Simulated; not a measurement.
# LaC₂: all-electron results

```
CELL_PARAMETERS angstrom
-1.96700 1.96700 3.28600
1.96700 -1.96700 3.28600
1.96700 1.96700 -3.28600
ATOMIC_POSITIONS crystal
La 0.00000 0.00000 0.00000
C 0.40300 0.40300 0.00000
C 0.59700 0.59700 0.00000
```

Atom numbers follow the list: La1, C2, C3.

The geometry is COD entry 4124622, unchecked; take it as a test cell.

Spin–orbit coupling is left out, though it moves levels of the heavy atoms by tenths of an eV or more.

These are results of an electronic-structure code, DFT, PBEsol, all-electron LAPW, scalar-relativistic, not measurements.

The runs use a Γ-centred 15×15×15 k mesh, Fermi–Dirac smearing of 0.05 eV, basis error target 0.5 meV/atom, no spin polarisation.

| Item | Value |
| --- | --- |
| Pressure at this cell | -1.10 GPa |
| Band gap | none: with an odd electron count and no spin polarisation the bands can't all be full, a metal in this set-up (in compounds, spin order or a distortion in a larger cell can open a gap) |
| Stress xx, yy, zz (compression positive) | -2.52, -2.52, 1.73 GPa |
| Largest force | 1.287 eV/Å on C2 |
| Density of states at the Fermi level (0.2 eV bin) | 1.04 states/eV per cell |
| Löwdin charges (with 0.06 e of the cell spilling out of the atomic basis, so their sizes and signs hang on that basis) | La1 0.67, C2 -0.31 e |
| Volume per atom | 16.95 Å³ |

Cost: the run behind this (3 atoms in its input) took 3.9 min (wall time) on one thread of Intel Xeon 6975P-C (Granite Rapids), with a peak memory of 2.9 GiB. Launch command: `dft run input.yaml --threads 1 --pin off --max-ram 4096MiB --backend cpu --events-out ev --progress --plain --runs-dir out`. The host was shared with other jobs. The program was a development build.
